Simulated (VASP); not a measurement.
# Cr (Im-3m) in VASP: notebook

One crystal, Cr, is run at these levels: PBEsol; tasks: single point.

Everything below comes from runs of VASP 6.6.1. Logs are shortened: lines on timing, memory, paths and dates and some standing lists are left out, and cuts for length are marked.

### Step 1. The cell of the first run

It takes space group Im-3m (No. 229, cubic). Conventional cell: a = 2.983 Å, b = 2.983 Å, c = 2.983 Å, α = 90.00°, β = 90.00°, γ = 90.00°. Cr (site symmetry m-3m) has 8 Cr at 2.58 Å as nearest neighbours.

### Step 2. Single point, PBEsol (Mo replaced by Cr, lengths x 0.942, strained and moved within the space group)

INCAR reads:

```
SYSTEM = Cr
PREC = Accurate
ENCUT = 520
EDIFF = 1E-7
ISMEAR = 0
SIGMA = 0.1
LREAL = .FALSE.
LASPH = .TRUE.
NELM = 60
ALGO = Fast
ISIF = 2
LWAVE = .FALSE.
LCHARG = .FALSE.
GGA = PS
NBANDS = 12
```

KPOINTS reads:

```
regular mesh
0
G
  20 20 20
  0 0 0
```

POSCAR reads:

```
Cr
1.0
   -1.4916282854      1.4916282854      1.4916282854
    1.4916282854     -1.4916282854      1.4916282854
    1.4916282854      1.4916282854     -1.4916282854
Cr
1
Direct
    0.0000000000      0.0000000000      0.0000000000
```

Potentials or basis: VASP PAW PBE potentials, release 64 (Cr_pv).

Launch:

```sh
cat potpaw_PBE.64/Cr_pv/POTCAR > POTCAR
mpirun -np 1 vasp_std > vasp.out
```

OUTCAR:

```text
SYSTEM = Cr
   PREC = Accurate
   ENCUT = 520
   EDIFF = 1E-7
   ISMEAR = 0
   LREAL = .FALSE.
   LASPH = .TRUE.
   NELM = 60
   ISIF = 2
   GGA = PS

 ion  position               nearest neighbor table
   1  0.000  0.000  0.000-

  LATTYP: Found a body centered cubic cell.
 ALAT       =     2.9832565708

  Lattice vectors:

 A1 = (  -1.4916282854,   1.4916282854,   1.4916282854)
 A2 = (   1.4916282854,  -1.4916282854,   1.4916282854)
 A3 = (   1.4916282854,   1.4916282854,  -1.4916282854)

Analysis of symmetry for initial positions (statically):
=====================================================================
 Subroutine PRICEL returns:
 Original cell was already a primitive cell.

 Routine SETGRP: Setting up the symmetry group for a
 body centered cubic supercell.

 Subroutine GETGRP returns: Found 48 space group operations
 (whereof 48 operations were pure point group operations)
 out of a pool of 48 trial point group operations.

The static configuration has the point symmetry O_h .

Analysis of symmetry for dynamics (positions and initial velocities):
=====================================================================
 Subroutine PRICEL returns:
 Original cell was already a primitive cell.

 Routine SETGRP: Setting up the symmetry group for a
 body centered cubic supercell.

 Subroutine GETGRP returns: Found 48 space group operations
 (whereof 48 operations were pure point group operations)
 out of a pool of 48 trial point group operations.

The dynamic configuration has the point symmetry O_h .

 Subroutine INISYM returns: Found 48 space group operations
 (whereof 48 operations are pure point group operations),
 and found     1 'primitive' translations

----------------------------------------------------------------------------------------

                                     Primitive cell

  volume of cell :      13.2752

  direct lattice vectors                    reciprocal lattice vectors
    -1.491628285  1.491628285  1.491628285     0.000000000  0.335204156  0.335204156
     1.491628285 -1.491628285  1.491628285     0.335204156  0.000000000  0.335204156
     1.491628285  1.491628285 -1.491628285     0.335204156  0.335204156  0.000000000

  length of vectors
     2.583575976  2.583575976  2.583575976     0.474050263  0.474050263  0.474050263

  position of ions in fractional coordinates (direct lattice)
     0.000000000  0.000000000  0.000000000

  ion indices of the primitive-cell ions
   primitive index   ion index
[... 82 lines left out ...]
   TEBEG  =    0.0;   TEEND  =   0.0 temperature during run
   PSTRESS=    0.0 pullay stress
   NELECT =      12.0000    total number of electrons
   NUPDOWN=      -1.0000    fix difference up-down
   EMIN   =  10.00;   EMAX   =-10.00  energy-range for DOS
   EFERMI =   0.00;   METHOD = LEGACY
   ISMEAR =     0;   SIGMA  =   0.10  broadening in eV -4-tet -1-fermi 0-gaus
   EFERMI_NEDOS =   21; number of points for ismear=-14 and -15
   IALGO  =     68    algorithm
   IMIX   =      4    mixing-type and parameters
     AMIX     =   0.40;   BMIX     =  1.00
     AMIX_MAG =   1.60;   BMIX_MAG =  1.00
  volume/ion in A,a.u.               =      13.28        89.59
  Fermi-wavevector in a.u.,A,eV,Ry     =   1.582904  2.991255 34.090564  2.505586
  Thomas-Fermi vector in A             =   2.682756
   LORBIT       =      0    0 simple, 1 ext, 2 COOP (PROOUT), +10 PAW based schemes
   GGA     = PS    functional components
   LHFCALC =     F    Hartree Fock is set to
   AEXX    =    0.0000 exact exchange contribution
   IVDW    =     0    specifies the selected vdW correction
   LEPSILON=     F    determine dielectric tensor
   LRPA    =     F    only Hartree local field effects (RPA)
 non-spin polarized calculation
 RMM-DIIS sequential band-by-band and
 Gauss-broadening in eV      SIGMA  =   0.10
  energy-cutoff  :      520.00
  volume of cell :       13.28
 maximum number of plane-waves:       370
   NGX =  9   NGY =  9   NGZ =  9

 number of electron      12.0000000 magnetization

 Free energy of the ion-electron system (eV)
  ---------------------------------------------------
  ext. energy  EPLUGINS =         0.00000000
  ---------------------------------------------------
  free energy    TOTEN  =        -9.97711395 eV

  energy without entropy =       -9.97308512  energy(sigma->0) =       -9.97509953

 E-fermi :   8.9597     XC(G=0): -13.0365

 val. band max:        8.9595830593   @ k =   0.4000   0.0500   0.0000
 cond. band min:       8.9603229802   @ k =  -0.2000   0.3000   0.1000
 fundamental gap:      0.0007399209
 Fermi energy:         8.9597142786

 k-point     1 :       0.0000    0.0000    0.0000
  band No.  band energies     occupation
      1     -33.7935      2.00000
      2     -33.7935      2.00000
      3     -33.7935      2.00000
      4       1.6101      2.00000
      5       8.2082      2.00000
      6       8.2082      2.00000
      7       8.2082      2.00000
      8       9.8883      0.00000
      9       9.8883      0.00000
     10      15.9768      0.00000
     11      30.1669      0.00000
     12      30.1669      0.00000
[... 331 lines left out ...]
 k-point    24 :       0.2500    0.1000    0.0000
  band No.  band energies     occupation
      1     -34.1913      2.00000
      2     -33.9247      2.00000
      3     -33.8150      2.00000
      4       4.6140      2.00000
      5       7.3479      2.00000
      6       7.7177      2.00000
      7       9.5865      0.00000
      8      10.1063      0.00000
      9      10.4003      0.00000
     10      15.9759      0.00000
     11      22.3846      0.00000
     12      25.6917      0.00000

 [... further k-points ...]

------------------------ aborting loop because EDIFF is reached ----------------------------------------

  FORCE on cell =-STRESS in cart. coord.  units (eV):
  Direction    XX          YY          ZZ          XY          YZ          ZX
  --------------------------------------------------------------------------------------
  -------------------------------------------------------------------------------------
  Total       -2.8326620     -2.8326620     -2.8326620     -0.0000000      0.0000000     -0.0000000
  in kB     -341.8719898   -341.8719898   -341.8719898     -0.0000000      0.0000000     -0.0000000
  external PRESSURE =    -341.8719898 kB  Pullay stress =       0.0000000 kB

 VOLUME and BASIS-vectors are now :
 -----------------------------------------------------------------------------
  energy-cutoff  :      520.00
  volume of cell :       13.28
      direct lattice vectors                 reciprocal lattice vectors
    -1.491628285  1.491628285  1.491628285     0.000000000  0.335204156  0.335204156
     1.491628285 -1.491628285  1.491628285     0.335204156  0.000000000  0.335204156
     1.491628285  1.491628285 -1.491628285     0.335204156  0.335204156  0.000000000

 POSITION                                       TOTAL-FORCE (eV/Angst)
 -----------------------------------------------------------------------------------
      0.00000      0.00000      0.00000         0.000000      0.000000      0.000000
 -----------------------------------------------------------------------------------
    total drift:                                0.000000     -0.000000      0.000000

  FREE ENERGIE OF THE ION-ELECTRON SYSTEM (eV)
  ---------------------------------------------------
  free  energy   TOTEN  =        -9.9771139452 eV

  energy  without entropy=       -9.9730851210  energy(sigma->0) =       -9.97509953
```

OSZICAR:

```text
N       E                     dE             d eps       ncg     rms          rms(c)
DAV:   1     0.818666497598E+02    0.81867E+02   -0.71344E+03  6168   0.117E+03
DAV:   2    -0.107257847814E+02   -0.92592E+02   -0.89307E+02  6248   0.295E+02
DAV:   3    -0.120647976556E+02   -0.13390E+01   -0.13302E+01  7012   0.426E+01
DAV:   4    -0.120725119448E+02   -0.77143E-02   -0.77141E-02  6580   0.324E+00
DAV:   5    -0.120726118889E+02   -0.99944E-04   -0.99942E-04  6800   0.344E-01    0.121E+01
RMM:   6    -0.100186993908E+02    0.20539E+01   -0.61136E+00  6537   0.283E+01    0.257E+00
RMM:   7    -0.998950012774E+01    0.29199E-01   -0.15206E-01  6809   0.464E+00    0.129E+00
RMM:   8    -0.997938077545E+01    0.10119E-01   -0.18949E-02  7098   0.120E+00    0.380E-01
RMM:   9    -0.997709541730E+01    0.22854E-02   -0.62746E-03  6935   0.956E-01    0.349E-02
RMM:  10    -0.997711548903E+01   -0.20072E-04   -0.17991E-04  7091   0.204E-01    0.124E-02
RMM:  11    -0.997711330758E+01    0.21815E-05   -0.31289E-05  7677   0.809E-02    0.310E-03
RMM:  12    -0.997711406987E+01   -0.76229E-06   -0.24516E-06  7199   0.208E-02    0.163E-03
RMM:  13    -0.997711396052E+01    0.10935E-06   -0.37193E-07  5477   0.912E-03    0.579E-04
RMM:  14    -0.997711394525E+01    0.15272E-07   -0.11777E-07  4499   0.450E-03
   1 F= -.99771139E+01 E0= -.99750995E+01  d E =-.402882E-02
```

Wall time 22 s (1 thread of Intel Xeon Platinum 8488C (Sapphire Rapids), shared host); peak memory 0.15 GiB.

Results:

- Free energy: -9.9771 eV
- Pressure: -34.2 GPa
- Band gap on the k mesh: none (metal or under the smearing width)

Caveat: the cell as given lies far from equilibrium; so large a pressure means that the cell lies far from this level's equilibrium, or that cutoff or potentials fall short; the potentials were made for another functional, which shifts forces and pressure; the run has no spin polarisation.

### Step 3. Single point, PBEsol, collinear spin, typed start (Mo replaced by Cr, lengths x 0.942, strained and moved within the space group)

INCAR reads:

```
SYSTEM = Cr
  ALGO = Fast
  EDIFF = 1E-6
  ENCUT = 520
  GGA = PS
  ISIF = 2
  ISMEAR = 0
  ISPIN = 2
  LASPH = .True.
  LCHARG = .True.
  LELF = .True.
  LMAXMIX = 4
  LORBIT = 11
  LREAL = .False.
  LVHAR = .True.
  LWAVE = .False.
  MAGMOM = 3
  NBANDS = 16
  NELM = 150
  PREC = Accurate
  SIGMA = 0.1
```

KPOINTS reads:

```
k-points
0
Gamma
  8 8 8
  0 0 0
```

POSCAR is that of step 2.

Potentials or basis: VASP PAW PBE potentials, release 64 (Cr_pv).

Launch:

```sh
cat potpaw_PBE.64/Cr_pv/POTCAR > POTCAR
mpirun -np 1 vasp_std > vasp.out
```

It took 8.4 s on 1 thread of Intel Xeon Platinum 8488C (Sapphire Rapids), shared host; peak memory 0.13 GiB.

It converged, with:

- Free energy: -9.9762 eV
- Pressure: -34.3 GPa
- Band gap on the k mesh: none (metal or under the smearing width)
- Net moment: 0.00 μB per cell
- Valence electrons inside the program's atomic spheres: Cr 10.78

Levels at points of the mesh, in eV from the Fermi level:
Spin up:
```csv
k point,band 3,band 4,band 5,band 6,band 7,band 8,band 9,band 10
"(0.00, 0.00, 0.00)",-42.63,-7.21,-0.62,-0.62,-0.62,1.06,1.06,7.13
"(0.50, 0.00, 0.00)",-42.63,-3.66,-1.89,0.98,1.04,1.31,2.46,7.12
"(0.50, 0.50, 0.50)",-43.04,-3.42,-3.42,2.15,2.15,2.15,7.13,9.55
```
Spin down:
```tsv
k point	band 4	band 5	band 6	band 7	band 8	band 9
(0.00, 0.00, 0.00)	-7.21	-0.62	-0.62	-0.62	1.06	1.06
(0.50, 0.00, 0.00)	-3.66	-1.89	0.98	1.04	1.31	2.46
(0.50, 0.50, 0.50)	-3.42	-3.42	2.15	2.15	2.15	7.13
```

Caveat: the k mesh is coarse (spacing up to 0.37 Å⁻¹), so the values aren't converged; the starting moments collapsed, and a magnetic state may lie lower; the cell as given lies far from equilibrium; so large a pressure means that the cell lies far from this level's equilibrium, or that cutoff or potentials fall short; the potentials were made for another functional, which shifts forces and pressure.
